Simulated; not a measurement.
Relax this structure to zero stress and force, keeping its symmetry:

```cif
data_structure
_symmetry_space_group_name_H-M 'P6_3/mmc'
_symmetry_Int_Tables_number 194
_cell_length_a 5.1709
_cell_length_b 5.1709
_cell_length_c 8.5921
_cell_angle_alpha 90.000
_cell_angle_beta 90.000
_cell_angle_gamma 120.000
_cell_volume 198.96
loop_
_atom_site_label
_atom_site_type_symbol
_atom_site_symmetry_multiplicity
_atom_site_Wyckoff_symbol
_atom_site_fract_x
_atom_site_fract_y
_atom_site_fract_z
_atom_site_occupancy
Zr1 Zr 4 f 0.33333 0.66667 0.06719 1
Ru1 Ru 6 h 0.82839 0.65679 0.25000 1
Ru2 Ru 2 a 0.00000 0.00000 0.00000 1
```

All numbers below come from DFT PBE, scalar-relativistic, plane waves, PAW.

Cutoff 420 eV; k points 9×9×4 on the computed 12-atom cell (Γ-centred); Gaussian smearing, width 0.10 eV; no spin polarisation.

Problem. What does it relax to?

Solution. The volume is unchanged to within 0.01 Å³/atom to 16.58 Å³/atom, and the energy changes by under 0.1 meV/atom. Final structure:
```
Zr Ru
1.0
     5.17250    0.00000    0.00000
    -2.58625    4.47952    0.00000
     0.00000    0.00000    8.58522
Zr Ru
4 8
Direct
  0.33333 0.66667 0.06702
  0.66667 0.33333 0.56702
  0.33333 0.66667 0.43298
  0.66667 0.33333 0.93298
  0.82833 0.65665 0.25000
  0.17167 0.82833 0.75000
  0.34335 0.17167 0.25000
  0.17167 0.34335 0.75000
  0.82833 0.17167 0.25000
  0.65665 0.82833 0.75000
  0.00000 0.00000 0.00000
  0.00000 0.00000 0.50000
```

Course of the relaxation (steps run on the plane waves of an earlier cell, and the basis is chosen afresh near the end, so energy and pressure can step there; trial steps that raised the energy were taken back; energies are free energies):

```csv
step,largest force component (eV/Å),P (GPa),V (Å³/atom)
1,0.012,-0.03,16.58
2,0.018,0.05,16.57
3,0.006,-0.03,16.58
4,0.001,0.00,16.58
5,0.001,0.00,16.58
```

Cost: the PBE cell relaxation behind this (12 atoms in its input) took 1.9 min (wall time) on 2 threads (processor not recorded). Launch command: `dft run input.yaml --threads 2 --pin off --max-ram 5120MiB --backend cpu --events-out ev --progress --plain --runs-dir out`. The program was a development build.
